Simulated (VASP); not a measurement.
Crystal: LaRu2.

```
La Ru
1.0
     0.00000    3.85500    3.85500
     3.85500    0.00000    3.85500
     3.85500    3.85500    0.00000
La Ru
2 4
Direct
  0.75000 0.75000 0.75000
  0.50000 0.50000 0.50000
  0.12500 0.62500 0.12500
  0.12500 0.12500 0.62500
  0.62500 0.12500 0.12500
  0.12500 0.12500 0.12500
```

| Property | Result |
| --- | --- |
| Program | VASP 6.6.1 |
| Task | relaxation of cell and atoms |
| Functional | PBEsol |
| Dispersion | D3(BJ) |
| Potentials or basis | VASP PAW PBE potentials, release 64 (La, Ru_pv) |
| Cutoff | 600 eV |
| k mesh | 6 × 6 × 6 |
| Occupations | fermi-dirac, width 0.05 eV |
| Spin | no spin polarisation |

At the start: pressure -11.2 GPa; volume 19.10 Å³/atom.

Problem. Where does the relaxation end?

Solution. Over 7 steps the energy falls by 52.3 meV/atom and the volume is 17.70 Å³/atom (-7.3 %); space group Fd-3m (No. 227, to 0.05 Å).

The path:
```
step  energy change (eV)  largest force (eV/Å)  pressure (GPa)  volume (Å³)
   1              0.0000                0.0000          -11.25       114.58
   2              0.6820                0.0000           28.69        93.75
   3             -0.3136                0.0000           -0.44       106.50
   4             -0.3140                0.0000           -0.07       106.27
   5             -0.3140                0.0000            0.19       106.11
   6             -0.3139                0.0000           -0.27       106.39
   7             -0.3140                0.0000            0.00       106.22
```

Final structure:
```cif
data_structure
_symmetry_space_group_name_H-M 'P 1'
_symmetry_Int_Tables_number 1
_cell_length_a 5.3159
_cell_length_b 5.3159
_cell_length_c 5.3159
_cell_angle_alpha 60.000
_cell_angle_beta 60.000
_cell_angle_gamma 60.000
_cell_volume 106.22
loop_
_atom_site_label
_atom_site_type_symbol
_atom_site_fract_x
_atom_site_fract_y
_atom_site_fract_z
_atom_site_occupancy
La1 La 0.75000 0.75000 0.75000 1
La2 La 0.50000 0.50000 0.50000 1
Ru1 Ru 0.12500 0.62500 0.12500 1
Ru2 Ru 0.12500 0.12500 0.62500 1
Ru3 Ru 0.62500 0.12500 0.12500 1
Ru4 Ru 0.12500 0.12500 0.12500 1
```

Caveat: the PAW data sets were made with another functional, which shifts forces and pressure a little; pairwise dispersion overbinds metals, which lowers pressure and volume.

Timing: the PBEsol+D3(BJ) cell relaxation behind this (6 atoms in its input) took 12 min of wall time on one MPI rank of AMD EPYC 9R45 (Zen 5). The command was `mpirun -np 1 vasp_std > vasp.out`. The host was shared with other jobs, which can slow a run.
